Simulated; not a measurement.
# Ti: energy less free atoms and pressure against volume per atom

All results are calculated. Periodic Kohn-Sham DFT of a crystal at fixed atoms; pressure and stress are positive in compression; the energy is the free energy less that of spherical unpolarised free atoms; site moments are those in the method's own spheres, positive along +z.

Cell of the first row (space group Fm-3m, No. 225):
```
CELL_PARAMETERS angstrom
0.00000 1.98860 1.98860
1.98860 0.00000 1.98860
1.98860 1.98860 0.00000
ATOMIC_POSITIONS crystal
Ti 0.00000 0.00000 0.00000
```

Settings of every row: method all-electron LAPW; functional PBE; relativity scalar; k mesh 15x15x15; filling fermi-dirac; smearing width 0.05 eV; basis error target 0.25 meV/atom; nucleus gaussian.

Atom start moment: 0 on all atoms.

| row | volume per atom (Å³) | energy less free atoms (eV/atom) | pressure (GPa) |
| --- | --- | --- | --- |
| 1 | 15.727 | -6.5971 | 12.869 |
| 2 | 15.735 | -6.5978 | 12.79 |
| 3 | 16.062 | -6.6208 | 9.833 |
| 4 | 16.229 | -6.6303 | 8.407 |
| 5 | 16.396 | -6.6383 | 7.04 |
| 6 | 16.731 | -6.6503 | 4.472 |
| 7 | 16.898 | -6.6544 | 3.266 |
| 8 | 17.065 | ? | ? |
| 9 | 17.233 | -6.6588 | 1.003 |
| 10 | 17.4 | -6.6593 | -0.059 |
| 11 | 17.735 | -6.657 | -2.05 |

Question: what energy less free atoms and pressure should row 8 give?

Worked fit of energy less free atoms. Take u = (V_r/V)^(2/3) − 1 with V_r = 16.564 Å³ an atom, which is twice the finite (Eulerian) strain; such expansions in the strain, on which the Birch-Murnaghan equation of state is built, carry the rest volume and the bulk modulus. The shown rows have u = 0.03517, 0.03482, 0.02073, 0.01371, 0.00682, -0.00667, -0.01322, -0.02605, -0.03229, -0.04452. Least squares give energy less free atoms = −6.64502 + 0.8888 × u + 13.649 × u² − 6 × u³ eV/atom; a parabola predicts inner rows, each left out in turn, worse (root mean square 0.00011 against 3.5e-05 eV/atom). All shown rows lie on it to the printed digit. Its lowest point lies at u = -0.0319, or V = 17.39 Å³ an atom, and the curvature there gives the bulk modulus at fixed shape and fractions, B = (4/9)(1 + u)² E″(u)/V = 109 GPa. The withheld row has u = -0.01967, so the fit gives −6.64502 + 0.8888 × (-0.01967) + 13.649 × (-0.01967)² − 6 × (-0.01967)³ = -6.6572 eV/atom.

The calculation gave -6.6572 eV/atom. The fit meets it to the printed digit.

Worked fit of pressure. Take u = (V_r/V)^(2/3) − 1 with V_r = 16.564 Å³ an atom, which is twice the finite (Eulerian) strain; such expansions in the strain, on which the Birch-Murnaghan equation of state is built, carry the rest volume and the bulk modulus. The shown rows have u = 0.03517, 0.03482, 0.02073, 0.01371, 0.00682, -0.00667, -0.01322, -0.02605, -0.03229, -0.04452. Least squares give pressure = 5.7255 + 190.569 × u + 356.35 × u² GPa; a straight line predicts inner rows, each left out in turn, worse (root mean square 0.21 against 0.0033 GPa). The rows lie off it by 0.000, -0.003, 0.004, 0.002, -0.002, 0.002, -0.002, 0.000, -0.003, 0.002. The pressure vanishes at u = -0.0320, or V = 17.39 Å³ an atom, and there the bulk modulus at fixed shape and fractions is B = −V dP/dV = (2/3)(1 + u) dP/du = 108 GPa. The withheld row has u = -0.01967, so the fit gives 5.7255 + 190.569 × (-0.01967) + 356.35 × (-0.01967)² = 2.115 GPa.

The calculation gave 2.111 GPa. The fit lies 0.004 GPa (0.027 % of the column's range) above it; its largest miss of a shown row is 0.004 GPa.

Time and hardware: 11 timed runs behind this needed 4 to 6.1 s of wall time each (median 5 s), on one thread of Intel Xeon 6975P-C (Granite Rapids). Launch command: `dft run input.yaml --threads 1 --pin off --max-ram 3072MiB --backend cpu --events-out ev --progress --plain --runs-dir out`. The hosts were shared with other jobs. The program was a development build.
